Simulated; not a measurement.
Here is a calculation.

Contents of input.yaml:

```yaml
crystal:
  lattice:
    - [2.34465, -1.7134, 0.0]
    - [2.34465, 1.7134, 0.0]
    - [-0.8605543552, 0.0, 5.0594363927]
  atoms:
    - { symbol: Cu, position: [0.4968, 0.0032, 0.5] }
    - { symbol: Cu, position: [0.0032, 0.4968, 0.0] }
    - { symbol: O, position: [0.4056, 0.5714, 0.7537] }
    - { symbol: O, position: [0.5714, 0.4056, 0.2537] }
hamiltonian:
  xc: lda
  pseudopotentials: { kind: paw }
kpoints:
  mp_grid: { grid: [10, 10, 5] }
  band_path:
    path:
      - [[0.0, 0.0, 0.0], [-0.5, -0.5, 0.0], [-0.5249462874, -0.5249462874, 0.3256415493], [-0.5, -0.5, 0.5], [-0.6336780905, -0.3663219095, 0.5]]
      - [[-0.3663219095, 0.3663219095, 0.5], [0.0, 0.0, 0.5], [-0.4750537126, -0.4750537126, 0.6743584507]]
      - [[-0.5, -0.5, 0.0], [-0.6126314136, -0.3873685864, 0.0]]
      - [[-0.3873685864, 0.3873685864, 0.0], [0.0, 0.0, 0.0], [-0.5, 0.0, 0.0]]
      - [[-0.5, 0.0, 0.5], [0.0, 0.0, 0.0]]
    npoints: 14
scf:
  occupations: { method: fermi_dirac, width: 0.05 }
  n_extra_bands: 10
output:
  forces: true
  stress: true
  eigenvalues: true
  fatbands: true
```

Potentials or basis: built-in PAW.

Command:

```bash
$ dft run input.yaml --threads 2 --pin off --max-ram 5632MiB --backend cpu --events-out ev --progress --plain --runs-dir out
```

(1) What does it give for the pressure?

(2) Estimate the band gap on the k mesh.

Answers

(1) -9.6 GPa.

(2) none (metal or under the smearing width).

Caveat: the pressure holds a Pulay correction of +0.9 GPa for the finite cutoff; the run has no spin polarisation; semilocal functionals often make such compounds metallic where correlation or magnetic order opens a gap, which also shifts bond lengths; the PAW data sets come from PBE, with cores solved anew for the run's functional, which leaves a small shift of forces and pressure.
